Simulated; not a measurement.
The system is Fe3RhN.

```
Rh Fe N
1.0
     3.83944    0.00000    0.00000
     0.00000    3.83944    0.00000
     0.00000    0.00000    3.83944
Rh Fe N
1 3 1
Direct
  0.00000 0.00000 0.00000
  0.50000 0.00000 0.50000
  0.50000 0.50000 0.00000
  0.00000 0.50000 0.50000
  0.50000 0.50000 0.50000
```

The cell comes from a database or a generator and needn't be the stable form of this composition.

- Program: an electronic-structure code
- Task: single point
- Functional: PBE
- Potentials or basis: built-in PAW
- Cutoff: 420 eV (not typed: the program's choice for these potentials)
- k mesh: 7 × 7 × 7
- Occupations: fermi-dirac, width 0.05 eV
- Spin: collinear spin, ferromagnetic start
- Starting moments: [0.6, 3.0, 3.0, 3.0, 0.0] μB

On this cell: pressure -0.6 GPa; largest force zero by symmetry; net moment 8.68 μB per cell; site moments Rh +0.94; Fe +2.39; N +0.03 μB; band gap on the k mesh none (metal or under the smearing width).

The same run follows on a disturbed copy (atoms moved at random, drawn with an rms of 0.05 Å):

```
Rh Fe N
1.0
     3.83944    0.00000    0.00000
     0.00000    3.83944    0.00000
     0.00000    0.00000    3.83944
Rh Fe N
1 3 1
Direct
  0.01016 0.99373 0.00097
  0.49995 0.01075 0.50745
  0.50124 0.48956 0.00120
  0.99480 0.49184 0.49456
  0.50500 0.49554 0.50231
```

**Question.** What changes?

**Answer.** The energy (extrapolated to zero smearing) moves by +13.8 meV/atom; pressure 0.0 GPa; largest force 1.433 eV/Å; net moment 8.64 μB per cell; site moments Rh +0.94; Fe +2.34, +2.38, +2.36; N +0.03 μB; band gap on the k mesh none (metal or under the smearing width).

Forces in eV/Å, atoms in the order of the input:
```
Rh  -0.235  0.002  0.005
Fe   0.023 -1.429 -0.098
Fe   0.004  0.319  0.054
Fe   0.763  0.280  0.107
N   -0.556  0.827 -0.069
```

Stress tensor (GPa, compression positive):
```
-0.07  0.09 -0.12
 0.09  0.28 -0.04
-0.12 -0.04 -0.29
```

Caveats: only a ferromagnetic start was run, and an antiferromagnetic order may lie lower in energy.

Of two timed runs behind this (PBE single point; inputs of 5 atoms), the shorter took 8.4 s of wall time and the longer 2 min, on 2 threads of Intel Xeon at 2.7 GHz. Launch command: `dft run input.yaml --threads 2 --pin off --max-ram 5120MiB --backend cpu --events-out ev --progress --plain --runs-dir out`. The hosts were shared with other jobs. The program was a development build.
